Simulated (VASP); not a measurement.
Input of a VASP 6.6.1 run:

Contents of INCAR:

```
SYSTEM = Ag2F
ALGO     = Normal         ! electronic algorithm
EDIFF    = 1E-7           ! SCF threshold, eV
ENCUT    = 520            ! plane-wave cutoff, eV
GGA      = PE             ! functional
ISIF     = 2              ! what is computed and relaxed
ISMEAR   = -1             ! smearing method
LASPH    = .TRUE.         ! aspherical terms in the spheres
LCHARG   = .FALSE.        ! write CHGCAR
LREAL    = .FALSE.        ! projectors in reciprocal space
LWAVE    = .FALSE.        ! write WAVECAR
NBANDS   = 22             ! bands
NELM     = 60             ! most SCF steps
PREC     = Accurate       ! precision mode
SIGMA    = 0.05           ! smearing width, eV
```

The input KPOINTS:

```
k-points
0
G
  10 10 5
  0 0 0
```

POSCAR

```
Ag2F
1.0
    2.9773500000      0.0000000000      0.0000000000
   -1.4886750000      2.5784607360      0.0000000000
    0.0000000000      0.0000000000      5.6880000000
Ag F
2 1
Direct
    0.3333333333      0.6666666667      0.6951000000
    0.6666666667      0.3333333333      0.3049000000
    0.0000000000      0.0000000000      0.0000000000
```

Potentials or basis: VASP PAW PBE potentials, release 64 (Ag, F).

Launch:

```bash
$ cat potpaw_PBE.64/Ag/POTCAR potpaw_PBE.64/F/POTCAR > POTCAR
$ mpirun -np 1 vasp_std > vasp.out
```

Question: What does it give for the largest force?

Answer: 0.259 eV/Å.

Question: What does it give for the pressure?

Answer: 5.8 GPa.

Forces in eV/Å, atoms in the order of the input:
```
Ag   0.000  0.000 -0.259
Ag   0.000  0.000  0.259
F    0.000  0.000  0.000
```

Caveat: an odd number of electrons without spin polarisation forces a metal; a magnetic or distorted state may lie lower.

The PBE single point behind this (3 atoms in its input) took 24 s on one MPI rank of Intel Xeon 6975P-C (Granite Rapids). The host was shared with other jobs, which can slow a run.
